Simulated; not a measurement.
# Band table of TaS$_{2}$

```
Ta S
1.0
     1.66881    0.96349    6.32841
    -1.66881    0.96349    6.32841
     0.00000   -1.92698    6.32841
Ta S
1 2
Direct
  0.16675 0.16675 0.16675
  0.58181 0.58181 0.58181
  0.41845 0.41845 0.41845
```

The base volume is that of a database entry, so it needn't be at zero pressure; the structure needn't be the stable phase, at rest or compressed.

All numbers are PBE results (scalar-relativistic) from the program, with a Γ-centred 13×13×13 k mesh, Fermi–Dirac smearing of 0.05 eV, no spin polarisation. Methods: LAPW: all electrons, basis error target 1 meV/atom.

Spin–orbit coupling is left out, which matters for the heavy atoms.

Path points, in fractions of the reciprocal vectors: Γ (0.000, 0.000, 0.000), T (-0.500, -0.500, -0.500), H2 (-0.500, -0.182, -0.818), H0 (-0.182, 0.182, -0.500), L (0.000, 0.000, -0.500), S0 (0.000, 0.341, -0.341), S2 (-0.341, 0.000, -0.659), F (-0.500, 0.000, -0.500). The distance column jumps between branches of the path. Levels in eV from the Fermi level; bands 21 to 41, counted from the lowest band of the run. The gap is zero, the pressure 1.48 GPa.

```
# k(1/Å) point b21 b22 b23 b24 b25 b26 b27 b28 b29 b30 b31 b32 b33 b34 b35 b36 b37 b38 b39 b40 b41
0.000 Γ -19.83 -19.80 -19.80 -19.80 -19.80 -19.78 -19.78 -14.13 -12.32 -5.99 -2.49 -2.49 -1.38 -1.38 -0.51 0.75 3.21 3.21 3.43 3.43 4.58
0.071 - -19.83 -19.80 -19.80 -19.80 -19.80 -19.78 -19.78 -14.12 -12.34 -5.96 -2.49 -2.49 -1.37 -1.37 -0.64 0.84 3.21 3.21 3.42 3.42 4.60
0.142 - -19.83 -19.80 -19.80 -19.80 -19.80 -19.78 -19.78 -14.11 -12.38 -5.86 -2.50 -2.50 -1.37 -1.37 -0.94 1.03 3.22 3.22 3.41 3.41 4.64
0.213 - -19.83 -19.80 -19.80 -19.80 -19.80 -19.78 -19.78 -14.08 -12.43 -5.71 -2.50 -2.50 -1.36 -1.36 -1.30 1.22 3.23 3.23 3.39 3.39 4.70
0.284 - -19.83 -19.80 -19.80 -19.80 -19.80 -19.78 -19.78 -14.04 -12.49 -5.54 -2.50 -2.50 -1.67 -1.35 -1.35 1.38 3.24 3.24 3.37 3.37 4.76
0.355 - -19.83 -19.80 -19.80 -19.80 -19.80 -19.78 -19.78 -14.01 -12.55 -5.36 -2.51 -2.51 -1.99 -1.35 -1.35 1.49 3.25 3.25 3.35 3.35 4.82
0.426 - -19.83 -19.80 -19.80 -19.80 -19.80 -19.78 -19.78 -13.99 -12.59 -5.22 -2.51 -2.51 -2.21 -1.34 -1.34 1.55 3.26 3.26 3.33 3.33 4.86
0.496 T -19.83 -19.80 -19.80 -19.80 -19.80 -19.78 -19.78 -13.98 -12.61 -5.17 -2.51 -2.51 -2.30 -1.34 -1.34 1.57 3.26 3.26 3.33 3.33 4.87
0.667 - -19.83 -19.80 -19.80 -19.80 -19.79 -19.78 -19.78 -13.90 -12.58 -5.06 -2.78 -2.48 -2.43 -1.49 -1.30 1.34 3.20 3.25 3.38 3.47 5.30
0.838 - -19.82 -19.80 -19.80 -19.79 -19.79 -19.79 -19.78 -13.65 -12.50 -4.78 -3.39 -2.85 -2.24 -1.96 -1.23 0.78 3.08 3.16 3.55 3.99 6.40
1.009 - -19.82 -19.81 -19.80 -19.79 -19.79 -19.79 -19.79 -13.29 -12.37 -4.41 -4.05 -3.24 -2.61 -2.06 -1.19 0.18 2.95 3.28 3.74 4.63 7.61
1.180 - -19.82 -19.81 -19.80 -19.79 -19.79 -19.79 -19.79 -12.87 -12.22 -4.67 -3.94 -3.71 -3.09 -2.16 -1.23 -0.15 3.09 3.56 3.82 5.19 7.57
1.351 - -19.82 -19.81 -19.80 -19.79 -19.79 -19.79 -19.79 -12.49 -12.07 -4.97 -4.30 -3.68 -3.16 -2.62 -1.36 -0.08 3.47 3.75 3.91 5.49 7.24
1.522 - -19.82 -19.81 -19.80 -19.79 -19.79 -19.79 -19.79 -12.22 -11.95 -4.97 -4.75 -3.62 -3.21 -3.00 -1.55 0.28 2.91 4.15 4.47 5.64 7.03
1.693 H2 -19.82 -19.81 -19.80 -19.79 -19.79 -19.79 -19.79 -12.12 -11.89 -4.98 -4.73 -3.88 -3.51 -2.78 -1.72 0.65 2.36 4.20 4.83 5.79 7.00
2.039 H0 -19.82 -19.81 -19.80 -19.79 -19.79 -19.79 -19.79 -12.12 -11.89 -4.98 -4.73 -3.88 -3.51 -2.78 -1.72 0.65 2.36 4.20 4.83 5.79 7.00
2.137 - -19.82 -19.81 -19.80 -19.79 -19.79 -19.79 -19.79 -12.12 -11.87 -4.98 -4.75 -3.95 -3.47 -2.71 -1.73 0.66 2.35 4.18 4.76 5.79 6.80
2.235 - -19.82 -19.81 -19.80 -19.79 -19.79 -19.79 -19.79 -12.16 -11.87 -4.97 -4.91 -3.89 -3.23 -2.72 -1.67 0.50 2.57 4.18 4.60 5.68 6.54
2.333 - -19.82 -19.81 -19.80 -19.79 -19.79 -19.79 -19.79 -12.22 -11.89 -5.23 -4.79 -3.89 -2.83 -2.76 -1.55 0.30 2.88 4.19 4.48 5.47 6.23
2.431 - -19.82 -19.81 -19.80 -19.79 -19.79 -19.79 -19.79 -12.28 -11.91 -5.47 -4.64 -3.91 -2.86 -2.30 -1.44 0.11 3.18 4.11 4.53 5.21 5.90
2.529 - -19.82 -19.81 -19.80 -19.79 -19.79 -19.79 -19.79 -12.34 -11.93 -5.65 -4.50 -3.92 -2.93 -1.81 -1.37 -0.06 3.42 4.01 4.67 4.98 5.60
2.627 - -19.82 -19.81 -19.80 -19.79 -19.79 -19.79 -19.78 -12.37 -11.94 -5.77 -4.40 -3.93 -2.97 -1.41 -1.32 -0.21 3.56 3.95 4.61 5.02 5.40
2.725 L -19.82 -19.81 -19.80 -19.79 -19.79 -19.79 -19.78 -12.38 -11.95 -5.81 -4.37 -3.93 -2.99 -1.31 -1.24 -0.29 3.61 3.93 4.55 5.10 5.32
2.882 - -19.82 -19.81 -19.80 -19.79 -19.79 -19.79 -19.79 -12.49 -11.97 -5.68 -4.28 -3.93 -2.93 -1.29 -1.28 -0.36 3.53 3.73 4.54 5.05 5.71
3.039 - -19.81 -19.81 -19.80 -19.79 -19.79 -19.79 -19.79 -12.78 -12.03 -5.36 -4.22 -3.80 -2.76 -1.45 -1.16 -0.40 3.35 3.36 4.39 4.90 6.51
3.196 - -19.82 -19.81 -19.80 -19.79 -19.79 -19.79 -19.79 -13.16 -12.11 -5.08 -4.28 -3.35 -2.49 -1.69 -0.96 -0.17 3.01 3.22 4.08 4.62 7.03
3.353 - -19.82 -19.81 -19.80 -19.79 -19.79 -19.79 -19.78 -13.54 -12.19 -5.28 -3.87 -2.76 -2.15 -1.98 -0.71 0.24 2.82 3.20 3.68 4.22 6.79
3.510 - -19.83 -19.80 -19.80 -19.79 -19.79 -19.79 -19.78 -13.85 -12.26 -5.64 -3.25 -2.24 -2.16 -1.79 -0.51 0.60 2.91 3.28 3.34 3.75 5.86
3.667 - -19.83 -19.80 -19.80 -19.80 -19.79 -19.78 -19.78 -14.06 -12.31 -5.90 -2.71 -2.43 -1.63 -1.49 -0.46 0.73 3.19 3.25 3.34 3.40 4.96
3.824 Γ -19.83 -19.80 -19.80 -19.80 -19.80 -19.78 -19.78 -14.13 -12.32 -5.99 -2.49 -2.49 -1.38 -1.38 -0.51 0.75 3.21 3.21 3.43 3.43 4.58
4.008 - -19.83 -19.80 -19.80 -19.80 -19.79 -19.78 -19.78 -14.03 -12.30 -5.87 -2.79 -2.40 -1.70 -1.55 -0.44 0.71 3.15 3.22 3.35 3.44 5.09
4.191 - -19.82 -19.80 -19.80 -19.79 -19.79 -19.79 -19.78 -13.75 -12.23 -5.53 -3.46 -2.30 -2.18 -2.03 -0.48 0.50 2.79 3.22 3.34 4.03 6.26
4.375 - -19.82 -19.81 -19.80 -19.79 -19.79 -19.79 -19.79 -13.34 -12.13 -5.09 -4.12 -3.04 -2.51 -2.01 -0.67 0.12 2.60 3.31 3.65 4.72 7.47
4.558 - -19.81 -19.81 -19.80 -19.79 -19.79 -19.79 -19.79 -12.87 -12.02 -4.98 -4.24 -3.83 -2.75 -2.20 -0.96 -0.08 2.65 3.63 4.05 5.22 7.84
4.742 - -19.82 -19.81 -19.80 -19.79 -19.79 -19.79 -19.79 -12.46 -11.93 -5.12 -4.49 -3.90 -2.80 -2.75 -1.32 0.06 2.92 3.82 4.32 5.49 7.28
4.925 - -19.82 -19.81 -19.80 -19.79 -19.79 -19.79 -19.79 -12.19 -11.88 -4.97 -4.87 -3.77 -3.37 -2.71 -1.63 0.45 2.62 4.21 4.36 5.77 6.97
5.108 S0 -19.82 -19.81 -19.80 -19.79 -19.79 -19.79 -19.79 -12.11 -11.88 -4.98 -4.71 -3.92 -3.51 -2.74 -1.74 0.68 2.33 4.20 4.82 5.80 6.86
5.443 S2 -19.82 -19.81 -19.80 -19.79 -19.79 -19.79 -19.79 -12.11 -11.88 -4.98 -4.71 -3.92 -3.51 -2.74 -1.74 0.68 2.33 4.20 4.82 5.80 6.86
5.529 - -19.82 -19.81 -19.80 -19.79 -19.79 -19.79 -19.79 -12.13 -11.90 -4.94 -4.85 -3.73 -3.48 -2.81 -1.73 0.59 2.47 4.24 4.82 5.66 7.08
5.614 - -19.82 -19.81 -19.80 -19.79 -19.79 -19.79 -19.79 -12.16 -11.92 -5.06 -4.86 -3.61 -3.22 -2.88 -1.70 0.43 2.74 4.31 4.69 5.42 7.05
5.700 - -19.82 -19.81 -19.80 -19.79 -19.79 -19.79 -19.79 -12.21 -11.95 -5.28 -4.75 -3.61 -2.93 -2.78 -1.69 0.27 3.03 4.31 4.66 5.13 6.71
5.785 - -19.82 -19.81 -19.80 -19.79 -19.79 -19.79 -19.79 -12.25 -11.98 -5.46 -4.65 -3.63 -2.96 -2.31 -1.69 0.12 3.28 4.16 4.73 4.93 6.37
5.871 - -19.82 -19.81 -19.80 -19.79 -19.79 -19.79 -19.78 -12.29 -12.00 -5.60 -4.56 -3.65 -2.95 -1.87 -1.72 -0.03 3.47 4.03 4.50 5.14 6.07
5.956 - -19.82 -19.81 -19.80 -19.79 -19.79 -19.79 -19.78 -12.32 -12.01 -5.68 -4.50 -3.66 -2.93 -1.75 -1.52 -0.16 3.56 3.97 4.32 5.36 5.87
6.042 F -19.82 -19.81 -19.80 -19.79 -19.79 -19.79 -19.78 -12.33 -12.02 -5.71 -4.49 -3.67 -2.91 -1.76 -1.38 -0.23 3.58 3.97 4.25 5.46 5.79
```

Cost: the run behind this (3 atoms in its input) needed 4.5 min (wall time) on one thread of Arm Neoverse V2, with a peak memory of 1.1 GiB. Command: `dft run input.yaml --threads 1 --pin off --max-ram 3072MiB --backend cpu --events-out ev --progress --plain --runs-dir out`. The host was shared, so the time is rough. The program was a development build.
